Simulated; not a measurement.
Al under compression and expansion

```cif
data_structure
_symmetry_space_group_name_H-M 'Im-3m'
_symmetry_Int_Tables_number 229
_cell_length_a 3.1824
_cell_length_b 3.1824
_cell_length_c 3.1824
_cell_angle_alpha 90.000
_cell_angle_beta 90.000
_cell_angle_gamma 90.000
_cell_volume 32.23
loop_
_atom_site_label
_atom_site_type_symbol
_atom_site_symmetry_multiplicity
_atom_site_Wyckoff_symbol
_atom_site_fract_x
_atom_site_fract_y
_atom_site_fract_z
_atom_site_occupancy
Al1 Al 2 a 0.00000 0.00000 0.00000 1
```

The runs use the primitive cell with vectors (-1.591, 1.591, 1.591), (1.591, -1.591, 1.591), (1.591, 1.591, -1.591) Å, to which the k mesh refers.

The cell is the one relaxed in the Materials Project (mp-998860), not relaxed further here; entries there can be hypothetical.

Levels of theory: DFT, r2SCAN, all-electron LAPW, scalar-relativistic; DFT, r2SCAN, PAW with the program's default frozen-core files, scalar-relativistic.

For LAPW: a Γ-centred 18×18×18 k mesh, Fermi–Dirac smearing of 0.08 eV, basis error target 0.5 meV/atom, no spin polarisation. PAW takes a cutoff of 500 eV at this cell (files made with PBE, cores remade for this functional). The runs share mesh, smearing and spin set-up. Plane-wave (PAW) pressures include the program's estimate of the Pulay term.

The cell above is scaled evenly, with fractional coordinates and shape held.

(1) Estimate the equilibrium volume and bulk modulus that all-electron LAPW gives for this fixed shape.

## Answers

(1) V0 = 16.23 Å³/atom, B0 = 82 GPa, B0′ = 4.4, from a third-order Birch–Murnaghan fit to these pressures:
| V/V(cell) | V (Å³/atom) | P, LAPW (GPa) | P, PAW (GPa) |
| --- | --- | --- | --- |
| 0.9405 | 15.157 | 6.50 | 6.38 |
| 0.9700 | 15.632 | 3.34 | 3.21 |
| 1.0000 | 16.116 | 0.60 | 0.47 |
| 1.0300 | 16.599 | -1.73 | -1.86 |
| 1.0600 | 17.083 | -3.72 | -3.85 |

Timing: 10 timed runs behind this took 4.4 to 16 s of wall time each (median 6.5 s), on one thread (processor not recorded). Launch command: `dft run input.yaml --threads 1 --pin off --max-ram 2048MiB --backend cpu --events-out ev --progress --plain --runs-dir out`. The program was a development build.
